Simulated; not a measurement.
**Two structures of In2Ag under several functionals**

Plane-wave DFT with scalar-relativistic PAW potentials (420 eV, r2SCAN 500 eV). Each structure was relaxed within its symmetry at each level.
A. I4/mcm, 6 atoms in the computed cell, a = 6.950 Å, c = 5.813 Å; sites (symmetry × multiplicity) In m.2m × 8, Ag 422 × 4
B. P6/mmm, 3 atoms in the computed cell, a = 5.274 Å, c = 3.004 Å; sites (symmetry × multiplicity) Ag 6/mmm × 1, In -6m2 × 2
(cells at PBE)

Q: Does the choice of functional change which is lower?

A:
```tsv
level	E(B) − E(A) (meV/atom)	V(A) (Å³/atom)	V(B) (Å³/atom)
PBE	156	23.40	24.12
PBEsol	193	21.77	22.38
```

No: at every level A is lower; the difference varies by 37 meV/atom between levels.

Time and hardware: 4 timed runs behind this took 22 s to 2.3 min of wall time each, on one thread of various AMD EPYC and Arm Neoverse processors (where recorded). Some shared hosts; development build.
